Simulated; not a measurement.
Crystal: Ti2GeC.

```xyz
8
Lattice="3.0873 0.0000 0.0000 -1.5436 2.6737 0.0000 0.0000 0.0000 12.9156" Properties=species:S:1:pos:R:3 pbc="T T T"
Ge    0.0000    1.7824    9.6867
Ge    1.5436    0.8912    3.2289
Ti    1.5436    0.8912   11.7617
Ti    0.0000    1.7824    1.1539
Ti    0.0000    1.7824    5.3039
Ti    1.5436    0.8912    7.6117
C     0.0000    0.0000    0.0000
C     0.0000    0.0000    6.4578
```

The cell is a database's computed one.

| Quantity | Value |
| --- | --- |
| Program | unnamed code |
| Task | relaxation of cell and atoms |
| Functional | LDA |
| Potentials or basis | built-in PAW |
| Cutoff | 420 eV (not typed: the program's choice for these potentials) |
| k mesh | 10 × 10 × 2 |
| Occupations | fermi-dirac, width 0.05 eV |
| Spin | no spin polarisation |

At the start: volume 13.33 Å³/atom.

Problem. How do energy, volume and symmetry change on relaxing?

Solution. It ends after 8 steps and the volume is 12.69 Å³/atom (-4.8 %); space group P6_3/mmc (No. 194, to 0.05 Å).

Step by step:
```csv
step,energy change (eV),largest force (eV/Å),volume (Å³)
1,0.0000,0.3970,106.61
2,-0.1290,0.3758,100.14
3,-0.1499,0.0032,101.62
4,-0.1505,0.0014,101.58
5,-0.1506,0.0001,101.56
6,-0.1465,0.0001,101.56
7,-0.1466,0.0000,101.53
8,-0.1466,0.0000,101.53
```

Final structure:
```
Ge Ti C
1.0
     3.02861    0.00000    0.00000
    -1.51430    2.62285    0.00000
     0.00000    0.00000   12.78108
Ge Ti C
2 4 2
Cartesian
  0.0000 1.7486 9.5858
  1.5143 0.8743 3.1953
  1.5143 0.8743 11.6409
  0.0000 1.7486 1.1402
  0.0000 1.7486 5.2503
  1.5143 0.8743 7.5307
  0.0000 0.0000 0.0000
  0.0000 0.0000 6.3905
```

Caveat: the plane-wave basis is chosen anew once the cell has moved, so the energies of steps on either side of that aren't comparable; the PAW data sets come from PBE, with cores solved anew for the run's functional, which leaves a small shift of forces and pressure.

The LDA cell relaxation behind this (8 atoms in its input) took 44 s on 4 threads of Intel Xeon at 2.5 GHz (Skylake/Cascade Lake), with a peak memory of 0.59 GiB. The command was `dft run input.yaml --threads 4 --pin off --max-ram 11264MiB --backend cpu --events-out ev --progress --plain --runs-dir out`. The host was shared, and the program was a development build.
